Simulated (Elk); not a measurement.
The system is MnO.

```
CELL_PARAMETERS angstrom
0.00000 2.22391 2.22391
2.22391 0.00000 2.22391
2.22391 2.22391 0.00000
ATOMIC_POSITIONS crystal
Mn 0.00000 0.00000 0.00000
O 0.50000 0.50000 0.50000
```

The cell is a database's computed one.

Base run:

```yaml
Program: Elk 11.2.3 (patched build)
Functional: PBEsol
Potentials_or_basis: APW+lo
rgkmax: 8
k_mesh: 8 × 8 × 8
Occupations: fermi-dirac, width 0.05 eV
Spin: collinear spin, ferromagnetic start
Seed_fields_in_the_spheres: "[4.0, 0.0] a.u."
```

Its results: band gap on the k mesh none (metal or under the smearing width); net moment 4.73 μB per cell; site moments Mn +4.26; O +0.20 μB.

Problem. The run is repeated on the same cell with these changes: hubbard terms from none to Mn d U = 2 eV. What comes out?

Solution. Band gap on the k mesh none (metal or under the smearing width); net moment -4.99 μB per cell; site moments Mn -4.50; O -0.20 μB.

Caveats: no other magnetic states were tried; a cell with one magnetic atom can't hold antiferromagnetic order, which such compounds often take; semilocal functionals often make such compounds metallic where correlation or magnetic order opens a gap, which also shifts bond lengths (some runs); the moments came out against the seed fields (some runs); their overall sign has no meaning (some runs).

Time and hardware: of two timed runs behind this (inputs of 2 atoms), the shorter took 84 s of wall time and the longer 88 s, on 2 threads of Arm Neoverse V1. Launch command: `OMP_NUM_THREADS=2 elk`. The hosts were shared, so the times are rough.
